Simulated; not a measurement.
The system is Co.

```xyz
4
Lattice="2.4706 0.0000 0.0000 -1.2353 2.1396 0.0000 0.0000 0.0000 8.0882" Properties=species:S:1:pos:R:3 pbc="T T T"
Co    1.2353    0.7132    6.0662
Co    0.0000    0.0000    4.0441
Co    0.0000    1.4264    2.0221
Co    0.0000    0.0000    0.0000
```

Base run:

```yaml
Program: an electronic-structure code
Functional: PBEsol
Potentials_or_basis: all-electron LAPW, scalar-relativistic
Cutoff: 290 eV (chosen from the basis error)
Basis_error_allowed: 0.002 eV/atom
k_mesh: 12 × 12 × 4
Occupations: fermi-dirac, width 0.05 eV
Spin: collinear spin, ferromagnetic start
Starting_moments: "[2.0, 2.0, 2.0, 2.0] μB"
```

Its results: pressure -5.8 GPa; net moment 6.59 μB per cell; site moments Co +1.70, +1.69 μB.

Q: The run is repeated on the same cell with these changes: functional from PBEsol to r2SCAN. What comes out?

A: Pressure -0.1 GPa; net moment 7.08 μB per cell; site moments Co +1.87, +1.84 μB.

Wall time of the runs with 4 atoms in the input: PBEsol band structure, 15 s; r2SCAN band structure, 26 s. They ran on 4 threads of Intel Xeon 6975P-C (Granite Rapids). This isn't a like-for-like benchmark. The hosts were shared, and the program was a development build.
